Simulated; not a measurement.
Space group Pnnm (No. 58). a = 5.775 Å, b = 6.209 Å, c = 2.919 Å, α = 90.00°, β = 90.00°, γ = 90.00°
| atom | site | symmetry | x | y | z |
| --- | --- | --- | --- | --- | --- |
| Ge | 4g | ..m | 0.1671 | 0.6283 | 0.0000 |
| Pt | 2a | ..2/m | 0.0000 | 0.0000 | 0.0000 |

Equation of state of this Ge₂Pt structure (not necessarily the ground state), with shape and atoms relaxed at each volume where symmetry leaves them free. It has no gap at any of these volumes. Computed with DFT PBEsol, scalar-relativistic, plane waves, PAW.

Plane waves to 420 eV, a k mesh through Γ of 6×6×12 on the computed 6-atom cell and Gaussian smearing (0.10 eV); no spin polarisation.

```tsv
V (Å³/atom)	E − E(largest V) (meV/atom)	P (GPa)
16.401	7.15	9.15
16.924	-14.11	4.08
17.447	-20.51	0.00
17.971	-14.96	-3.31
18.494	0.00	-5.73
```

**Question.** Fit a third-order Birch–Murnaghan equation to E(V).

**Answer.** V0 = 17.45 Å³/atom, B0 = 121 GPa, B0' = 6.6.

Spin-orbit coupling is left out, which matters for the bands of heavy elements.

Cost: 5 runs of about 14 core-minutes in all, on Arm Neoverse V2 (shared hosts).